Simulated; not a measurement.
The calculation used DFT PBE, scalar-relativistic, plane waves, PAW, and for the lanthanide a 4f-in-core norm-conserving potential. All cells share a 660 eV cutoff and Γ-centred k meshes spaced at most about 0.3 Å⁻¹ (about 0.25 or finer for metals, 2π included). No spin polarisation.

These are static total energies at zero pressure.

Two forms of PrSi were relaxed alike.

A.

```yaml
crystal:
  lattice:
    - [8.32491, 0.00000, 0.00000]
    - [0.00000, 3.96679, 0.00000]
    - [0.00000, 0.00000, 5.97293]
  atoms:
    - { symbol: Pr, position: [0.67937, 0.25000, 0.38606] }
    - { symbol: Pr, position: [0.32062, 0.75000, 0.61394] }
    - { symbol: Pr, position: [0.82063, 0.75000, 0.88606] }
    - { symbol: Pr, position: [0.17938, 0.25000, 0.11394] }
    - { symbol: Si, position: [0.53480, 0.25000, 0.87979] }
    - { symbol: Si, position: [0.46520, 0.75000, 0.12021] }
    - { symbol: Si, position: [0.96520, 0.75000, 0.37979] }
    - { symbol: Si, position: [0.03480, 0.25000, 0.62021] }
```

B.

```yaml
crystal:
  lattice:
    - [0.00000, 3.03650, 3.03650]
    - [3.03650, 0.00000, 3.03650]
    - [3.03650, 3.03650, 0.00000]
  atoms:
    - { symbol: Pr, position: [0.50000, 0.50000, 0.50000] }
    - { symbol: Si, position: [0.00000, 0.00000, 0.00000] }
```

Question: Which is lower in energy, and by how much?

Answer: A is lower, by 0.33 eV/atom. A has the FeB type, space group Pnma (No. 62), 24.7 Å³/atom and no gap on its mesh; B has the rock salt type, space group Fm-3m (No. 225), 28.0 Å³/atom and no gap. Counting Si atoms around Pr (those within 1.25 times the shortest such distance or 1.15 times the sum of covalent radii, 1.27 where that leaves under three), A has Pr 7 and B has Pr 6. A holds Si–Si chains (shortest 2.52 Å); in B the shortest Si–Si distance is 4.29 Å. The denser one is the lower, and pressure would at first widen the difference. In A, Pr is surrounded by 7 Si at 3.10–3.27 Å; Si is surrounded by 2 Si at 2.52 Å and 7 Pr at 3.10–3.27 Å. In B, Pr is surrounded by 6 Si at 3.04 Å; around Si lie 6 Pr at 3.04 Å. Origin: A, reached from a Materials Project cell; B, invented.

Cells relaxed within their symmetry can be saddle points.

The lanthanide is trivalent by construction, without f bands, f moments or other valences.
